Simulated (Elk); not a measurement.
# LiF (Griceite) (Fm-3m) in Elk: band structure with PBEsol

Aim: the band structure of LiF (Griceite) with PBEsol.

All numbers are computed with Elk 11.2.3 (patched build); they aren't measurements. Logs are shortened: lines on timing, memory, paths and dates and some standing lists are left out, and cuts for length are marked.

## (1) The crystal as given

It takes space group Fm-3m (No. 225, cubic). The conventional cell has a = 4.028 Å, b = 4.028 Å, c = 4.028 Å, α = 90.00°, β = 90.00°, γ = 90.00°. F (site symmetry m-3m) is surrounded by 6 Li at 2.01 Å. Li (site symmetry m-3m) is surrounded by 6 F at 2.01 Å.

## (2) Band structure, PBEsol

elk.in reads:

```
tasks
  0
  21

xctype
  22

rgkmax
  8.0

gmaxvr
  14.0

lmaxapw
  9

lmaxo
  8

nrmtscf
  1.5

nempty
  8

epspot
  1e-06

epsengy
  1e-05

maxscl
  120

stype
  3

swidth
  0.001837466

tforce
  .true.

plot1d
  10 80
  0.0 0.0 0.0
  0.5 0.0 0.5
  0.5 0.25 0.75
  0.375 0.375 0.75
  0.0 0.0 0.0
  0.5 0.5 0.5
  0.625 0.25 0.625
  0.5 0.25 0.75
  0.5 0.5 0.5
  0.375 0.375 0.75

sppath
  './'

avec
  0.00000000000 3.80590841500 3.80590841500
  3.80590841500 0.00000000000 3.80590841500
  3.80590841500 3.80590841500 0.00000000000

atoms
  2
  'F.in'
  1
  0.5000000000 0.5000000000 0.5000000000   0.000 0.000 0.000
  'Li.in'
  1
  0.0000000000 0.0000000000 0.0000000000   0.000 0.000 0.000

ngridk
  11 11 11
```

F.in reads:

```
 'F'                                        : spsymb
 'fluorine'                                 : spname
  -9.00000                                  : spzn
   34631.97045                              : spmass
  0.666667E-06    1.8700    28.4379    300    : rminsp, rmt, rmaxsp, nrmt
   4                                        : nstsp
   1   0   1   2.00000  T                   : nsp, lsp, ksp, occsp, spcore
   2   0   1   2.00000  F
   2   1   1   2.00000  F
   2   1   2   3.00000  F
   1                                        : apword
    0.1500   0  F                           : apwe0, apwdm, apwve
   0                                        : nlx
   4                                        : nlorb
   0   2                                    : lorbl, lorbord
    0.1500   0  F                           : lorbe0, lorbdm, lorbve
    0.1500   1  F
   1   2                                    : lorbl, lorbord
    0.1500   0  F                           : lorbe0, lorbdm, lorbve
    0.1500   1  F
   0   2                                    : lorbl, lorbord
    0.1500   0  F                           : lorbe0, lorbdm, lorbve
   -1.0894   0  T
   1   2                                    : lorbl, lorbord
    0.1500   0  F                           : lorbe0, lorbdm, lorbve
   -0.4142   0  T
```

Li.in reads:

```
 'Li'                                       : spsymb
 'lithium'                                  : spname
  -3.00000                                  : spzn
   12652.66898                              : spmass
  0.115470E-05    1.6800    55.0825    300    : rminsp, rmt, rmaxsp, nrmt
   2                                        : nstsp
   1   0   1   2.00000  F                   : nsp, lsp, ksp, occsp, spcore
   2   0   1   1.00000  F
   1                                        : apword
    0.1500   0  F                           : apwe0, apwdm, apwve
   0                                        : nlx
   3                                        : nlorb
   0   2                                    : lorbl, lorbord
    0.1500   0  F                           : lorbe0, lorbdm, lorbve
    0.1500   1  F
   1   2                                    : lorbl, lorbord
    0.1500   0  F                           : lorbe0, lorbdm, lorbve
    0.1500   1  F
   0   2                                    : lorbl, lorbord
    0.1500   0  F                           : lorbe0, lorbdm, lorbve
   -1.8784   0  T
```

Potentials or basis: APW+lo.

Run with:

```console
$ OMP_NUM_THREADS=2 elk
```

INFO.OUT:

```text
┌─────────────────────────┐
│ Elk code version 11.2.3 │
└─────────────────────────┘

All units are atomic (Hartree, Bohr, etc.)

┌─────────────────────────────────────────────────┐
│ Ground-state run starting from atomic densities │
└─────────────────────────────────────────────────┘

Lattice vectors :
   0.000000000       3.805908415       3.805908415
   3.805908415       0.000000000       3.805908415
   3.805908415       3.805908415       0.000000000

Reciprocal lattice vectors :
 -0.8254514589      0.8254514589      0.8254514589
  0.8254514589     -0.8254514589      0.8254514589
  0.8254514589      0.8254514589     -0.8254514589

Unit cell volume      :    110.2567014
Brillouin zone volume :    2.249751809

Muffin-tin inner radius fraction :   0.1000000000E-01

Nuclei treated as point charges

Species : 1 (F)
 parameters loaded from : F.in
 name : fluorine
 nuclear charge    :   -9.000000000
 electronic charge :    9.000000000
 atomic mass :    34631.97045
 muffin-tin radius :    1.870000000
 number of radial points in muffin-tin :    449
 inner part over the whole radius :   0.9752941057E-02
 number on inner part of muffin-tin    :    313
 approximate nuclear radius :   0.5278478738E-04
 number of mesh points to nuclear radius :    141
 atomic positions (lattice), magnetic fields (Cartesian) :
  1 :   0.00000000  0.00000000  0.00000000    0.00000000  0.00000000  0.00000000

Species : 2 (Li)
 parameters loaded from : Li.in
 name : lithium
 nuclear charge    :   -3.000000000
 electronic charge :    3.000000000
 atomic mass :    12652.66898
 muffin-tin radius :    1.680000000
 number of radial points in muffin-tin :    449
 inner part over the whole radius :   0.9790055291E-02
 number on inner part of muffin-tin    :    307
 approximate nuclear radius :   0.4000070961E-04
 number of mesh points to nuclear radius :    122
 atomic positions (lattice), magnetic fields (Cartesian) :
  1 :   0.50000000  0.50000000  0.50000000    0.00000000  0.00000000  0.00000000

Total number of atoms per unit cell :    2
Total muffin-tin volume :    47.25305115
 ratio of muffin-tin to unit cell volume :   0.4285730531

Spin treatment :
 spin-unpolarised

Number of Bravais lattice symmetries :   48
Number of crystal symmetries         :   48
Crystal has inversion symmetry
Real symmetric eigensolver will be used

k-point grid :     11    11    11
k-point offset :    0.000000000       0.000000000       0.000000000
k-point set is reduced with full crystal symmetry group
Total number of k-points :       56

Muffin-tin radius times maximum |G+k| :    8.000000000
 using average radius
Maximum |G+k| for APW functions       :    4.507042254
Maximum (1/2)|G+k|²                   :    10.15671494
Maximum |G| for potential and density :    14.00000000
Constant for pseudocharge density :    7
 order of it for each species :   14  14
 order of it for pair densities of each species (exact exchange by exxq0 0: 16) :   14  11
Radial integration step length :    1

G-vector grid sizes :     24    24    24
Number of G-vectors :     5029

Maximum angular momentum used for
 APW functions            :    9
 outer part of muffin-tin :    8
 inner part of muffin-tin :    2

Total nuclear charge    :   -12.00000000
Total core charge       :    2.000000000
Total valence charge    :    10.00000000
Total excess charge     :    0.000000000
Total electronic charge :    12.00000000

Effective Wigner radius, rₛ :    1.299306806

Number of empty states         :     16
Total number of valence states :     22
Total number of core states    :      2

Third-order local-orbitals added for an l without core states : T
Total number of local-orbitals :     20

Exchange-correlation functional :     22     0     0
 PBEsol, Phys. Rev. Lett. 100, 136406 (2008)
 gradient requirement :    1
 generalised gradient approximation (GGA)

Smearing type :    3
[... 16 lines left out ...]

Energies :
 Fermi                       :    -0.16011235452416
 sum of occupied eigenvalues :     -54.550269270728
 electron kinetic            :      108.17731556815
 core electron kinetic       :      74.190997279973
 Coulomb                     :     -203.31111315543
 Coulomb potential           :     -144.32600958385
 nuclear-nuclear             :     -30.970474912384
 electron-nuclear            :     -201.38167218948
 Madelung                    :     -131.14810836350
 xc potential                :     -18.401575255027
 exchange                    :     -11.681343108534
 correlation                 :    -0.46360204464460
 electron entropic           :    -0.42161820971968E-11
 total energy                :     -107.27874274046

Density of states at Fermi energy :   0.5442808533E-07
 (states/Hartree/unit cell)

Estimated indirect band gap :   0.3677681142
 from k-point 1 to k-point 1
Estimated direct band gap   :   0.3677681142
 at k-point 1

Charges :
 core                        :    2.000000000
 valence                     :    10.00000000
 interstitial                :   0.9030950718
 muffin-tins (core leakage)
  species : 1 (F)
   atom 1                    :    8.999251509     ( -0.9853960403E-06)
  species : 2 (Li)
   atom 1                    :    2.097653419     (   0.000000000    )
 total in muffin-tins        :    11.09690493
 total calculated charge     :    11.99998885
 total charge                :    12.00000000
 error                       :   0.1114867742E-04

┌─────────────────┐
│ Loop number : 2 │
└─────────────────┘

Energies :
 Fermi                       :    -0.15799998979877
 sum of occupied eigenvalues :     -54.526422343908
 electron kinetic            :      107.68277652505
 core electron kinetic       :      74.074201267309
 Coulomb                     :     -203.28382209713
 Coulomb potential           :     -144.32736413289
 nuclear-nuclear             :     -30.970474912384
 electron-nuclear            :     -201.32551622709
 Madelung                    :     -131.12014003068
 xc potential                :     -17.881834736062
 exchange                    :     -11.677319591059
 correlation                 :    -0.46357907633249
 electron entropic           :    -0.42150907109667E-11
 total energy                :     -107.74194423948

Density of states at Fermi energy :   0.5442751933E-07
 (states/Hartree/unit cell)

Estimated indirect band gap :   0.3667042912
 from k-point 1 to k-point 1
Estimated direct band gap   :   0.3667042912
 at k-point 1

Charges :
 core                        :    2.000000000
 valence                     :    10.00000000
 interstitial                :   0.9057970905
 muffin-tins (core leakage)
  species : 1 (F)
   atom 1                    :    8.995976198     ( -0.9853957037E-06)
  species : 2 (Li)
   atom 1                    :    2.098226711     (   0.000000000    )
 total in muffin-tins        :    11.09420291
 total calculated charge     :    11.99998886
 total charge                :    12.00000000
 error                       :   0.1114254510E-04

RMS change in Kohn-Sham potential (target) :    12.06187196     (  0.1000000000E-05)
Absolute change in total energy (target)   :   0.4632014990     (  0.1000000000E-04)

[... 11 loops left out; their totals and residuals stand in TOTENERGY.OUT and RMSDVS.OUT ...]

┌──────────────────┐
│ Loop number : 14 │
└──────────────────┘

Energies :
 Fermi                       :    -0.18373407609371E-01
 sum of occupied eigenvalues :     -53.001849481664
 electron kinetic            :      106.97723393221
 core electron kinetic       :      74.182760825306
 Coulomb                     :     -202.19645301846
 Coulomb potential           :     -144.40249881564
 nuclear-nuclear             :     -30.970474912384
 electron-nuclear            :     -199.06315977264
 Madelung                    :     -129.99520361064
 xc potential                :     -15.576584598237
 exchange                    :     -11.514679148578
 correlation                 :    -0.46275329952290
 electron entropic           :    -0.41745229688189E-11
 total energy                :     -107.19665153436

Density of states at Fermi energy :   0.5442770808E-07
 (states/Hartree/unit cell)

Estimated indirect band gap :   0.3271974754
 from k-point 1 to k-point 1
Estimated direct band gap   :   0.3271974754
 at k-point 1

Charges :
 core                        :    2.000000000
 valence                     :    10.00000000
 interstitial                :    1.019961718
 muffin-tins (core leakage)
  species : 1 (F)
   atom 1                    :    8.855290275     ( -0.9853901575E-06)
  species : 2 (Li)
   atom 1                    :    2.124748006     (   0.000000000    )
 total in muffin-tins        :    10.98003828
 total calculated charge     :    11.99998907
 total charge                :    12.00000000
 error                       :   0.1092804037E-04

RMS change in Kohn-Sham potential (target) :   0.8703802166E-06 (  0.1000000000E-05)
Absolute change in total energy (target)   :   0.9408664596E-05 (  0.1000000000E-04)

Convergence targets achieved

┌──────────────────┐
│ Loop number : 15 │
└──────────────────┘

Energies :
 Fermi                       :    -0.18373388136310E-01
 sum of occupied eigenvalues :     -53.001849283933
 electron kinetic            :      106.97723398306
 core electron kinetic       :      74.182760819555
 Coulomb                     :     -202.19645294919
 Coulomb potential           :     -144.40249877866
 nuclear-nuclear             :     -30.970474912384
 electron-nuclear            :     -199.06315968851
 Madelung                    :     -129.99520355986
 xc potential                :     -15.576584488330
 exchange                    :     -11.514679147911
 correlation                 :    -0.46275329815079
 electron entropic           :    -0.41745234086260E-11
 total energy                :     -107.19665141220

Density of states at Fermi energy :   0.5442770986E-07
 (states/Hartree/unit cell)

Estimated indirect band gap :   0.3271975147
 from k-point 1 to k-point 1
Estimated direct band gap   :   0.3271975147
 at k-point 1

Charges :
 core                        :    2.000000000
 valence                     :    10.00000000
 interstitial                :    1.019961698
 muffin-tins (core leakage)
  species : 1 (F)
   atom 1                    :    8.855290294     ( -0.9853902125E-06)
  species : 2 (Li)
   atom 1                    :    2.124748008     (   0.000000000    )
 total in muffin-tins        :    10.98003830
 total calculated charge     :    11.99998907
 total charge                :    12.00000000
 error                       :   0.1092804053E-04

┌──────────────────────────────┐
│ Self-consistent loop stopped │
└──────────────────────────────┘

Warning : forces by one radial function for each l from d on (see nxlo)

Wrote STATE.OUT

Warning : forces can be off the total's slope at a low rgkmax or by a GGA

Forces :
 species :    1 (F)
  atom :    1
   Hellmann-Feynman          :    -0.00000000    0.00000000    0.00000000
   IBS                       :     0.00000000   -0.00000000   -0.00000000
   total force               :     0.00000000   -0.00000000    0.00000000
   total magnitude           :     0.00000000
 species :    2 (Li)
  atom :    1
   Hellmann-Feynman          :     0.00000000   -0.00000000   -0.00000000
   IBS                       :    -0.00000000    0.00000000    0.00000000
   total force               :    -0.00000000    0.00000000   -0.00000000
   total magnitude           :     0.00000000
```

Run time: 9.5 s. Hardware: 2 threads of Arm Neoverse V2, shared host; peak memory 0.09 GiB.

Results:

```
Free energy             : -2916.9695 eV
Band gap on the k mesh  : 8.90 eV, direct
Band gap along the path : 8.90 eV, direct
```

Levels at the corners of the path, in eV from the valence-band top:
```tsv
point	band 1	band 2	band 3	band 4	band 5	band 6	band 7	band 8	band 9	band 10
Γ	-40.21	-19.86	0.00	0.00	0.00	8.90	23.90	23.90	23.90	24.63
X	-40.12	-19.14	-3.06	-1.01	-1.01	14.64	16.32	17.39	20.11	20.11
W	-40.12	-19.17	-2.11	-2.11	-0.81	14.88	14.88	17.34	19.21	27.62
K	-40.12	-19.19	-2.54	-1.59	-0.75	14.32	14.73	18.35	19.59	23.52
Γ	-40.21	-19.86	0.00	0.00	0.00	8.90	23.90	23.90	23.90	24.63
L	-40.14	-19.42	-2.56	-0.23	-0.23	10.59	16.56	18.89	18.89	30.54
U	-40.12	-19.19	-2.54	-1.59	-0.75	14.32	14.73	18.35	19.59	23.52
W	-40.12	-19.17	-2.11	-2.11	-0.81	14.88	14.88	17.34	19.21	27.62
L	-40.14	-19.42	-2.56	-0.23	-0.23	10.59	16.56	18.89	18.89	30.54
K	-40.12	-19.19	-2.54	-1.59	-0.75	14.32	14.73	18.35	19.59	23.52
```

 PBEsol gaps usually lie below the measured ones, often by a third to a half.
